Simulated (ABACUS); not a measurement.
The system is GaAs.

```
As Ga
1.0
     3.99359    0.00000    0.00000
    -1.99680    3.45855    0.00000
     0.00000    0.00000    6.58611
As Ga
2 2
Direct
  0.66667 0.33333 0.87402
  0.33333 0.66667 0.37402
  0.66667 0.33333 0.49998
  0.33333 0.66667 0.99998
```

Measurements of this composition are mostly on another form, of space group No. 216.

```yaml
Program: ABACUS 3.10.1
Task: single point
Functional: PBE
Potentials_or_basis: PseudoDojo NC SR 0.4.1 PBE standard
Cutoff: 1143 eV
Density_cutoff: 4572 eV
Basis: plane waves
k_mesh: 8 × 8 × 4
Occupations: fermi-dirac, width 0.05 eV
Spin: no spin polarisation
```

On this cell: pressure 2.8 GPa; largest force 0.014 eV/Å; band gap on the k mesh 0.47 eV, direct.

The same run follows on a disturbed copy (atoms moved at random, drawn with an rms of 0.05 Å):

```xyz
4
Lattice="3.9936 0.0000 0.0000 -1.9968 3.4586 0.0000 0.0000 0.0000 6.5861" Properties=species:S:1:pos:R:3 pbc="T T T"
As    1.9838    1.1890    5.7393
As   -0.0518    2.2947    2.4608
Ga    2.0170    1.1452    3.2899
Ga    0.0169    2.2973    6.6298
```

Q: What does the disturbed cell give?

A: The energy moves by +13.0 meV/atom; pressure 3.0 GPa; largest force 0.726 eV/Å; band gap on the k mesh 0.32 eV, direct.

Forces in eV/Å, atoms in the order of the input:
```
As   0.287 -0.374  0.294
As   0.679  0.087  0.208
Ga  -0.665 -0.062  0.059
Ga  -0.301  0.349 -0.561
```

Stress tensor (GPa, compression positive):
```
 3.18  0.58 -0.98
 0.58  1.98  0.27
-0.98  0.27  3.75
```

A k mesh can miss the band edges.

Time and hardware: of two timed runs behind this (PBE single point; inputs of 4 atoms), the shorter took 32 s of wall time and the longer 2.2 min, on 4 MPI ranks of Intel Xeon Platinum 8375C (Ice Lake). Launch command: `OMP_NUM_THREADS=1 mpirun -np 4 abacus > log`. The hosts were shared with other jobs, which can slow a run.
